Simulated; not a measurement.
# WO2: a line through a two-coordinate scan, part 2 of 2

One line of a two-coordinate grid on WO₂ (P4_2/mnm, No. 136; 6 atoms in the cell): shift of O3 along [1 1 0] is varied, at c/a of the conventional cell at fixed volume = 0.593.

DFT PBE, scalar-relativistic, plane waves, PAW.

## Step 8: Grid point (0.119 Å, 0.593)

File input.yaml:

```yaml
crystal:
  lattice:
    - [4.8448916648, 0.0, 0.0]
    - [0.0, 4.8448916648, 0.0]
    - [0.0, 0.0, 2.8725362681]
  atoms:
    - { symbol: W, position: [0.0, 0.0, 0.0] }
    - { symbol: W, position: [0.5, 0.5, 0.5] }
    - { symbol: O, position: [0.2972714699, 0.2972714699, 0.0] }
    - { symbol: O, position: [0.2027285301, 0.7972714699, 0.5] }
    - { symbol: O, position: [0.7027285301, 0.7027285301, 0.0] }
    - { symbol: O, position: [0.7972714699, 0.2027285301, 0.5] }
basis:
  ecutwfc: 520.0
kpoints:
  mp_grid: { grid: [8, 8, 14] }
hamiltonian:
  xc: pbe
  pseudopotentials: { kind: paw, paw: { folder: soft_1 } }
scf:
  occupations: { method: gaussian, width: 0.15 }
output:
  forces: true
  stress: true
  eigenvalues: true
  write_density: true
  write_potential: true
  elf: true
  volumetric_format: npy
```

Started as:

```
$ dft run input.yaml --threads 4 --pin off --max-ram 8192MiB --backend cpu --events-out ev --progress --plain --runs-dir out
```

What it wrote, shortened:

```text
Warning: RAYON_NUM_THREADS=4 ignored (pool sized by the plan → 4); use --threads N
[...]
Pseudopotentials: kind: paw
Pseudopotential: W, paw, valence charge 14, recommended cutoff 420 eV (normal), <dir>
Pseudopotential: O, paw, valence charge 6, recommended cutoff 420 eV (normal), <dir>
Functional definition: PBE
[...]
Crystal: 6 atoms, lattice volume = 67.427 Å³
Basis set: ecut = 520 eV, 1823 PW (Γ), exchange–correlation on 80×80×48 points (8 copies of the dense FFT grid, shifted against one another)
Bands: 32, of which v1, the nominal top of the filled ones, is band 26 counted from 1 (25 counted from 0)
Symmetry: 16 space group operations
Space group: P42/mnm (ITA 136), of the structure as read, at distance tolerance 4.1e-5 Å
k-points: 120 of 896
[...]
SCF iter   1: F=—  HF=-23042.988784 eV  |F-HF|=—  |Δ(HF+E_count)|=         —  Δρ=8.57e-2  dr2=4.51e0  ethr=3.10e-3  ⟨swp⟩=5.2  Hψ=15921  notcnv=0
[...]
SCF iter   8: F=-23042.147596 eV  HF=-23042.147596 eV  |F-HF|=2.33e-8  |Δ(HF+E_count)|=   1.10e-6  Δρ=7.79e-6  dr2=2.66e-8  ethr=1.92e-10  ⟨swp⟩=12.2  Hψ=28404  notcnv=0
[...]
SCF converged after 8 iterations
Free energy (F): -23042.147596 eV
[...]
E sigma→0 (E₀):  -23042.131275 eV
Entropy (-TS):   -0.032642 eV (-5.440 meV/atom)
Fermi energy:    14.570286 eV
[...]
--- Forces (eV/Å), atoms counted from 1 ---
  atom   1  W      0.00000000    -0.00000000     0.00000000
  atom   2  W      0.00000000     0.00000000     0.00000000
  atom   3  O     -1.50003254    -1.50003254     0.00000000
  atom   4  O      1.50003254    -1.50003254     0.00000000
  atom   5  O      1.50003254     1.50003254     0.00000000
  atom   6  O     -1.50003254     1.50003254     0.00000000
[...]
--- Stress (GPa, compression-positive) ---
        9.301653       0.000000       0.000000
        0.000000       9.301653       0.000000
        0.000000       0.000000       1.598568
  P = ⅓ Tr σ = 6.7340 GPa (67.340 kbar)
--- Band table (eV; the first three rows and the last of 120) ---
[...]
```

Run time: 13 s. Hardware: 4 threads of Arm Neoverse N1, shared host; peak memory 0.55 GiB.

Density in a lattice plane of the grid's cell (edges 4.84 and 4.84 Å, at 0.000 of the third edge), which holds W and O.

Ten even steps from '0' (0.03 e/Å³) to '9' (8.13 e/Å³):
```
666310000000000000001366
554210000000000000001235
221100000000000011110112
000000000000001234321000
000000000000002478631000
000000000000012589842000
000000000000002467631000
000000000000001233210000
000000000000000011100000
000000000000000000000000
000000111000000000000000
000001233210000000000000
000013676420000000000000
000024898521000000000000
000013687420000000000000
000012343210000000000000
221101111000000000000112
553210000000000000001245
666310000000000000001366
666420000000000000002466
```
Columns run along the first of these edges and rows up along the second, over one cell in 24 and 20 even steps from the bottom left corner. Atoms in the plane (fractional): W at (0.00, 0.00), O at (0.30, 0.30), O at (0.70, 0.70).

ELF in the same plane.

Values, 12 rows by 12 columns:
```
0.60 0.73 0.47 0.16 0.06 0.02 0.06 0.31 0.46 0.29 0.29 0.65
0.58 0.47 0.20 0.10 0.04 0.03 0.28 0.71 0.81 0.80 0.38 0.29
0.17 0.16 0.10 0.05 0.03 0.08 0.47 0.79 0.60 0.66 0.80 0.29
0.10 0.06 0.04 0.03 0.07 0.17 0.43 0.76 0.50 0.60 0.81 0.46
0.04 0.02 0.03 0.08 0.17 0.24 0.28 0.56 0.76 0.79 0.71 0.31
0.01 0.06 0.28 0.47 0.43 0.28 0.24 0.28 0.43 0.47 0.28 0.06
0.04 0.31 0.71 0.79 0.76 0.56 0.28 0.24 0.17 0.08 0.03 0.02
0.10 0.46 0.81 0.60 0.50 0.76 0.43 0.17 0.07 0.03 0.04 0.06
0.17 0.29 0.80 0.66 0.60 0.79 0.47 0.08 0.03 0.05 0.10 0.16
0.58 0.29 0.38 0.80 0.81 0.71 0.28 0.03 0.04 0.10 0.20 0.47
0.60 0.65 0.29 0.29 0.46 0.31 0.06 0.02 0.06 0.16 0.47 0.73
0.01 0.60 0.58 0.17 0.10 0.04 0.01 0.04 0.10 0.17 0.58 0.60
```
Columns run along the first of these edges and rows up along the second, over one cell in 12 and 12 even steps from the bottom left corner. Atoms in the plane (fractional): W at (0.00, 0.00), O at (0.30, 0.30), O at (0.70, 0.70).

Both are smooth fields of the valence electrons: close to the nuclei they are not physical.

Maxima of ELF outside the ion cores: 0.83 in the shell around O, 0.6 Å from O; 0.82 beside O, off the lines to its neighbours, 0.7 Å from O.

Energy on the map's scale: 118 meV/atom.

## Step 9: The run at (0.178 Å, 0.593)

File input.yaml:

```yaml
crystal:
  lattice:
    - [4.8448916648, 0.0, 0.0]
    - [0.0, 4.8448916648, 0.0]
    - [0.0, 0.0, 2.8725362681]
  atoms:
    - { symbol: W, position: [0.0, 0.0, 0.0] }
    - { symbol: W, position: [0.5, 0.5, 0.5] }
    - { symbol: O, position: [0.3056900308, 0.3056900308, 0.0] }
    - { symbol: O, position: [0.1943099692, 0.8056900308, 0.5] }
    - { symbol: O, position: [0.6943099692, 0.6943099692, 0.0] }
    - { symbol: O, position: [0.8056900308, 0.1943099692, 0.5] }
basis:
  ecutwfc: 520.0
kpoints:
  mp_grid: { grid: [8, 8, 14] }
hamiltonian:
  xc: pbe
  pseudopotentials: { kind: paw, paw: { folder: soft_1 } }
scf:
  occupations: { method: gaussian, width: 0.15 }
output:
  forces: true
  stress: true
  eigenvalues: true
```

Started as:

```
$ dft run input.yaml --threads 4 --pin off --max-ram 8192MiB --backend cpu --events-out ev --progress --plain --runs-dir out
```

What it wrote, shortened:

```text
[...]
SCF converged after 8 iterations
Free energy (F): -23041.492028 eV
[...]
E sigma→0 (E₀):  -23041.471884 eV
Entropy (-TS):   -0.040287 eV (-6.715 meV/atom)
Fermi energy:    14.746927 eV
[...]
--- Forces (eV/Å), atoms counted from 1 ---
  atom   1  W      0.00000000    -0.00000000     0.00000000
  atom   2  W      0.00000000     0.00000000     0.00000000
  atom   3  O     -2.51610128    -2.51610128     0.00000000
  atom   4  O      2.51610128    -2.51610128     0.00000000
  atom   5  O      2.51610128     2.51610128     0.00000000
  atom   6  O     -2.51610128     2.51610128     0.00000000
[...]
--- Stress (GPa, compression-positive) ---
       11.447918       0.000000       0.000000
        0.000000      11.447918       0.000000
        0.000000       0.000000      17.869471
  P = ⅓ Tr σ = 13.5884 GPa (135.884 kbar)
--- Band table (eV; the first three rows and the last of 120) ---
[...]
```

It took 9.7 s on 4 threads of Arm Neoverse N1, shared host; peak memory 0.54 GiB.

On the map this point reads 227 meV/atom.

## Step 10: The run at (0.238 Å, 0.593)

File input.yaml:

```yaml
crystal:
  lattice:
    - [4.8448916648, 0.0, 0.0]
    - [0.0, 4.8448916648, 0.0]
    - [0.0, 0.0, 2.8725362681]
  atoms:
    - { symbol: W, position: [0.0, 0.0, 0.0] }
    - { symbol: W, position: [0.5, 0.5, 0.5] }
    - { symbol: O, position: [0.3141085918, 0.3141085918, 0.0] }
    - { symbol: O, position: [0.1858914082, 0.8141085918, 0.5] }
    - { symbol: O, position: [0.6858914082, 0.6858914082, 0.0] }
    - { symbol: O, position: [0.8141085918, 0.1858914082, 0.5] }
basis:
  ecutwfc: 520.0
kpoints:
  mp_grid: { grid: [8, 8, 14] }
hamiltonian:
  xc: pbe
  pseudopotentials: { kind: paw, paw: { folder: soft_1 } }
scf:
  occupations: { method: gaussian, width: 0.15 }
output:
  forces: true
  stress: true
  eigenvalues: true
```

Started as:

```
$ dft run input.yaml --threads 4 --pin off --max-ram 8192MiB --backend cpu --events-out ev --progress --plain --runs-dir out
```

What it wrote, shortened:

```text
[...]
SCF converged after 8 iterations
Free energy (F): -23040.506236 eV
[...]
E sigma→0 (E₀):  -23040.478117 eV
Entropy (-TS):   -0.056239 eV (-9.373 meV/atom)
Fermi energy:    14.927416 eV
[...]
--- Forces (eV/Å), atoms counted from 1 ---
  atom   1  W     -0.00000000    -0.00000000     0.00000000
  atom   2  W      0.00000000     0.00000000     0.00000000
  atom   3  O     -3.51741316    -3.51741316     0.00000000
  atom   4  O      3.51741316    -3.51741316     0.00000000
  atom   5  O      3.51741316     3.51741316     0.00000000
  atom   6  O     -3.51741316     3.51741316     0.00000000
[...]
--- Stress (GPa, compression-positive) ---
       15.790739       0.000000       0.000000
        0.000000      15.790739       0.000000
        0.000000       0.000000      39.065597
  P = ⅓ Tr σ = 23.5490 GPa (235.490 kbar)
--- Band table (eV; the first three rows and the last of 120) ---
[...]
```

Run time: 9.8 s. Hardware: 4 threads of Arm Neoverse N1, shared host; peak memory 0.54 GiB.

On the map this point reads 391 meV/atom.

## Step 11: What came out

The summary covers parts 1 to 2.

```
shift of O3 along [1 1 0], its symmetry partners moved as symmetry demands (measured in the relaxed cell) (Å)  step  energy (meV/atom)  slope (meV/atom per Å)  pressure (GPa)  largest force on an atom (eV/Å)
                                                                                                       −0.238     3                903                   −7178            47.6                             11.1
                                                                                                       −0.178     4                544                   −4962            28.8                              7.7
                                                                                                       −0.119     –                303                   −3218            15.6                              5.0
                                                                                                       −0.059     5                152                   −1888             7.2                              2.9
                                                                                                        0.000     6                 75                    −718             3.2                              1.1
                                                                                                        0.059     7                 65                     372             3.1                              0.6
                                                                                                        0.119     8                118                    1371             6.7                              2.1
                                                                                                        0.178     9                227                    2300            13.6                              3.6
                                                                                                        0.238    10                391                    3215            23.5                              5.0
```

Energies count from the relaxed crystal. Rows without a step come from runs not printed here or follow by symmetry. Slopes come from the forces (and the stress, where the cell changes), not from differences of energies.

What this shows: Along the line the energy is lowest at 0.059 Å, 65 meV/atom from the zero. Energies and slopes round the minimum, fitted together, put the minimum at 0.0387 Å, with a curvature of about 18000 meV/atom per Å². The highest point computed, at −0.238 Å, lies 837 meV/atom above the lowest. This is one cut through a surface in two coordinates; the map's lowest point lies off it. The runs treat W without spin-orbit coupling. The final runs have no spin polarisation, so no magnetic state was tried and one may lie lower.
